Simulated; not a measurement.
The system is GaN.

```
Ga N
1.0
     0.00000    2.13524    2.13524
     2.13524    0.00000    2.13524
     2.13524    2.13524    0.00000
Ga N
1 1
Cartesian
  0.0000 0.0000 0.0000
  2.1352 2.1352 2.1352
```

Measurements of this composition are mostly on another form, of space group No. 186.

| Quantity | Value |
| --- | --- |
| Program | unnamed code |
| Task | single point |
| Functional | PBE |
| Potentials or basis | built-in PAW |
| Cutoff | 420 eV (not typed: the program's choice for these potentials) |
| k mesh | 11 × 11 × 11 |
| Occupations | fermi-dirac, width 0.05 eV |
| Spin | no spin polarisation |

On this cell: pressure -0.3 GPa; largest force zero by symmetry; band gap on the k mesh 0.55 eV, indirect (least direct gap 2.36 eV).

The same run follows on a disturbed copy (atoms moved at random, drawn with an rms of 0.05 Å):

```
CELL_PARAMETERS angstrom
0.00000 2.13524 2.13524
2.13524 0.00000 2.13524
2.13524 2.13524 0.00000
ATOMIC_POSITIONS crystal
Ga 0.99088 0.01270 0.00046
N 0.50396 0.47692 0.50619
```

Question: What changes?

Answer: The energy moves by +3.8 meV/atom; pressure 0.5 GPa; largest force 0.171 eV/Å; band gap on the k mesh 0.56 eV, indirect (least direct gap 2.33 eV).

Forces on the atoms (eV/Å):
```
Ga  -0.127  0.072 -0.090
N    0.127 -0.072  0.090
```

Stress tensor (GPa, compression positive):
```
 1.13 -0.04  0.04
-0.04  0.07 -0.03
 0.04 -0.03  0.38
```

Caveats: odd divisions of the mesh miss points on the zone boundary, where band edges often lie, so the gap on the mesh can be too wide.

A k mesh can miss the band edges.

Of two timed runs behind this (PBE single point; inputs of 2 atoms), the shorter took 0.58 s of wall time and the longer 5.2 s, on 2 threads of Intel Xeon Platinum 8488C (Sapphire Rapids). Launch command: `dft run input.yaml --threads 2 --pin off --max-ram 5120MiB --backend cpu --events-out ev --progress --plain --runs-dir out`. The hosts were shared, and the program was a development build.
